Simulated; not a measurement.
Space group I4_1/amd:1 (No. 141). a = 4.718 Å, b = 4.718 Å, c = 14.610 Å, α = 90.00°, β = 90.00°, γ = 90.00°
| atom | site | symmetry | x | y | z |
| --- | --- | --- | --- | --- | --- |
| Ba | 4a | -4m2 | 0.0000 | 0.0000 | 0.0000 |
| Ge | 8e | 2mm. | 0.0000 | 0.0000 | 0.4162 |

Equation of state of this BaGe$_{2}$ structure (not necessarily the ground state), with shape and atoms relaxed at each volume where symmetry leaves them free. It has no gap at any of these volumes. Computed with DFT PBEsol, scalar-relativistic, plane waves, PAW.

Settings: cutoff 420 eV, Γ-centred mesh 10×10×10 on the computed 6-atom cell, Gaussian smearing of 0.10 eV; no spin polarisation.

```json
{"V (Å³/atom)": "23.849", "E − E(largest V) (meV/atom)": "36.08", "P (GPa)": "7.52"}
{"V (Å³/atom)": "24.662", "E − E(largest V) (meV/atom)": "4.16", "P (GPa)": "5.17"}
{"V (Å³/atom)": "25.475", "E − E(largest V) (meV/atom)": "-16.79", "P (GPa)": "3.17"}
{"V (Å³/atom)": "26.288", "E − E(largest V) (meV/atom)": "-28.40", "P (GPa)": "1.46"}
{"V (Å³/atom)": "27.101", "E − E(largest V) (meV/atom)": "-32.02", "P (GPa)": "0.00"}
{"V (Å³/atom)": "27.914", "E − E(largest V) (meV/atom)": "-28.77", "P (GPa)": "-1.24"}
{"V (Å³/atom)": "28.727", "E − E(largest V) (meV/atom)": "-19.69", "P (GPa)": "-2.30"}
{"V (Å³/atom)": "29.811", "E − E(largest V) (meV/atom)": "0.00", "P (GPa)": "-3.48"}
```

Question: Fit a third-order Birch–Murnaghan equation to E(V).

Answer: V0 = 27.10 Å³/atom, B0 = 45 GPa, B0' = 4.2.

Spin-orbit coupling is left out, which matters for the bands of heavy elements.

Cost: 8 runs of about 21 core-minutes in all, on Arm Neoverse V2 (shared hosts).